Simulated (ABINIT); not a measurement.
Crystal: NbRu.

```
Ru Nb
1.0
     3.00000    0.00000    0.00000
     0.00000    3.00000    0.00000
     0.00000    0.00000    3.38000
Ru Nb
1 1
Direct
  0.50000 0.50000 0.50000
  0.00000 0.00000 0.00000
```

Base run:

| Property | Result |
| --- | --- |
| Program | ABINIT 10.8.3 (patched build) |
| Functional | PBEsol |
| Potentials or basis | JTH PAW PBE v2.0 |
| Cutoff | 517 eV |
| k mesh | 9 × 9 × 8 |
| Occupations | fermi-dirac, width 0.05 eV |
| Spin | no spin polarisation |

Its results: band gap on the k mesh none (metal or under the smearing width); pressure 4.6 GPa.

**Question.** The run is repeated on the same cell with these changes: functional from PBEsol to SCAN. What comes out?

**Answer.** Band gap on the k mesh none (metal or under the smearing width); pressure 7.2 GPa.

Caveats: the PAW data sets were made with another functional, which shifts forces and pressure a little.

Wall time of the runs with 2 atoms in the input: PBEsol single point, 43 s; SCAN single point, 2.3 min. They ran on one thread of Arm Neoverse V1. Launch command: `abinit run.abi > log 2>&1`. This isn't a like-for-like benchmark. The hosts were shared with other jobs, which can slow a run.
